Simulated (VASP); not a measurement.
## HfS2: relaxation of cell and atoms with PBE+D3(BJ)

HfS2:

```
CELL_PARAMETERS angstrom
3.63966 0.00000 0.00000
-1.81983 3.15204 0.00000
0.00000 0.00000 6.05556
ATOMIC_POSITIONS crystal
Hf 0.00000 0.00000 0.00000
S 0.33333 0.66667 0.23605
S 0.66667 0.33333 0.76395
```

The cell is a database's computed one.

```json
{
  "Program": "VASP 6.6.1",
  "Task": "relaxation of cell and atoms",
  "Functional": "PBE",
  "Dispersion": "D3(BJ)",
  "Potentials or basis": "VASP PAW PBE potentials, release 64 (Hf_pv, S)",
  "Cutoff": "600 eV",
  "k mesh": "8 × 8 × 5",
  "Occupations": "fermi-dirac, width 0.05 eV",
  "Spin": "no spin polarisation",
  "Further INCAR settings": "ALGO = Fast; EDIFF = 1e-07; IBRION = 2; EDIFFG = -0.01; NSW = 60; ISIF = 3"
}
```

* Relaxed volume: 21.57 Å³/atom
* Relaxed cell: a = 3.600 Å, b = 3.600 Å, c = 5.766 Å, α = 90.00°, β = 90.00°, γ = 120.00°
* Space group after relaxing (to 0.05 Å): P-3m1 (No. 164)
* Energy gained by relaxing: 9.9 meV/atom
* Ionic steps: 14
* Pressure after relaxing: 0.0 GPa
* Band gap on the k mesh: 0.91 eV, indirect (least direct gap 1.82 eV)
* Dispersion energy per atom: -0.342 eV

Step by step:
| step | energy change (eV) | largest force (eV/Å) | pressure (GPa) | volume (Å³) |
| --- | --- | --- | --- | --- |
| 1 | 0.0000 | 0.1608 | -1.04 | 69.47 |
| 2 | -0.0062 | 0.3123 | 0.69 | 67.97 |
| 3 | -0.0063 | 0.2959 | 0.49 | 68.13 |
| 4 | -0.0119 | 0.1487 | 0.09 | 67.82 |
| 5 | -0.0133 | 0.0314 | -0.21 | 67.57 |
| 6 | -0.0171 | 0.0281 | -0.21 | 67.16 |
| 7 | -0.0259 | 0.0151 | -0.16 | 65.95 |
| 8 | -0.0259 | 0.0274 | 0.26 | 63.50 |
| 9 | -0.0295 | 0.0148 | 0.00 | 64.85 |
| 10 | -0.0295 | 0.0064 | 0.09 | 64.52 |
| 11 | -0.0296 | 0.0086 | 0.07 | 64.62 |
| 12 | -0.0296 | 0.0101 | 0.06 | 64.68 |
| 13 | -0.0295 | 0.0285 | -0.23 | 64.81 |
| 14 | -0.0296 | 0.0019 | 0.00 | 64.71 |

Final structure:
```
Hf S
1.0
     3.59987    0.00000    0.00000
    -1.79993    3.11758    0.00000
     0.00000    0.00000    5.76584
Hf S
1 2
Direct
  0.00000 0.00000 0.00000
  0.33333 0.66667 0.25206
  0.66667 0.33333 0.74794
```

Levels at points of the mesh, in eV from the valence-band top:
```tsv
k point	band 9	band 10	band 11	band 12	band 13	band 14
(0.00, 0.00, 0.00)	-0.16	-0.16	0.00	1.89	1.89	2.44
(0.50, 0.00, 0.00)	-2.58	-2.22	-1.47	1.03	4.02	4.10
```

It took 3.7 min on 1 thread of Intel(R) Xeon(R) 6975P-C (Granite Rapids) (shared host), peak memory 0.25 GiB.

Caveat: spin-orbit coupling is left out, which moves the levels of the heavy elements; an odd mesh through Γ misses points on the zone boundary, where band edges often lie. PBE gaps usually lie below the measured ones, often by a third to a half.
